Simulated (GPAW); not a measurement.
# RbCl: single point with PBE

RbCl:

```
Rb Cl
1.0
     3.93597    0.00000    0.00000
     0.00000    3.93597    0.00000
     0.00000    0.00000    3.93597
Rb Cl
1 1
Direct
  0.00000 0.00000 0.00000
  0.50000 0.50000 0.50000
```

Measurements of this composition are mostly on another form, of space group No. 225.

```json
{
 "Program": "GPAW 26.7.0",
 "Task": "single point",
 "Functional": "PBE",
 "Potentials or basis": "GPAW PAW data sets (gpaw-data 1.2.1)",
 "Cutoff": "600 eV",
 "Basis": "pw",
 "k mesh": "7 × 7 × 7",
 "Occupations": "fermi-dirac, width 0.05 eV",
 "Spin": "no spin polarisation",
 "Maxiter": "150"
}
```

```json
{
  "Pressure": "0.9 GPa",
  "Band gap on the k mesh": "4.99 eV, indirect (least direct gap 5.06 eV)"
}
```

Levels at points of the mesh, in eV from the valence-band top:
```
           k point  band 4  band 5  band 6  band 7  band 8  band 9  band 10  band 11  band 12
(0.00, 0.00, 0.00)   -8.45   -8.45   -0.07   -0.07   -0.07    4.99     6.26     6.26    10.98
```

Run time: 10 s on 1 thread of Arm Neoverse V2 (shared host), peak memory 0.15 GiB.

Caveat: an odd mesh through Γ misses points on the zone boundary, where band edges often lie.
